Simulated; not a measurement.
All numbers below come from DFT PBE, scalar-relativistic, plane waves, PAW. All cells share a 420 eV cutoff and Γ-centred k meshes spaced at most 0.3 Å⁻¹ (0.19 for metals, 2π included).

All energies are static (0 K, no zero-point motion). Only the structures computed here compete, so a lower one can exist. No run is spin-polarised.

5 distinct structures were compared, and only named types are asked about.

Task: Which is lower for MgF₂, the pyrite or the rutile structure, and by how much?

Result: The rutile structure, by 67 meV/atom. It takes 11.4 Å³/atom against 10.5.

Task: Which is lower for MgF₂, the rutile or the tetragonal zirconia structure, and by how much?

Result: The rutile structure, by 106 meV/atom. It takes 11.4 Å³/atom against 11.3.

Task: Which is lower for MgF₂, the pyrite or the tetragonal zirconia structure, and by how much?

Result: The pyrite structure, by 39 meV/atom. It takes 10.5 Å³/atom against 11.3.

Timing: 13 of the runs behind this (inputs of 2 to 12 atoms) took 5.2 to 73 s of wall time each (median 25 s), on one thread of various Arm Neoverse and Intel Xeon processors (where recorded). Some hosts were shared, and the program was a development build.
